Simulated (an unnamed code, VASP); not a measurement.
# One calculation of YN, two programs

```
Y N
1.0
     4.16600    0.00000    0.00000
    -2.08300    3.60786    0.00000
     0.00000    0.00000    5.08374
Y N
2 2
Direct
  0.33333 0.66667 0.75000
  0.66667 0.33333 0.25000
  0.33333 0.66667 0.25000
  0.66667 0.33333 0.75000
```

Alike in both runs: task single point; functional r2SCAN; k mesh 12 × 12 × 8; occupations gaussian, width 0.05 eV; no spin polarisation.

|  | VASP | unnamed code |
| --- | --- | --- |
| version | VASP 6.6.1 | unnamed code |
| potentials or method | VASP PAW PBE potentials, release 64 (Y_sv, N) | scalar-relativistic, plane waves, PAW |
| plane-wave cutoff (eV) | 520 | 500 |
| valence electrons in the cell | 32 | 32 |

|  | VASP | unnamed code | unnamed code less VASP |
| --- | --- | --- | --- |
| gap on the k mesh at the Fermi level (eV) | 1.21 | 1.20 | -0.013 |
| least direct gap on the mesh (eV) | 1.54 | 1.53 | -0.016 |
| pressure (GPa) | -11.9 | -11.9 | -0.02 |
| largest component of the traceless stress (GPa) | 0.66 | 0.63 | -0.028 |

Caveats: the PAW data sets were made with another functional, which shifts forces and pressure a little (VASP). A k mesh can miss the band edges.
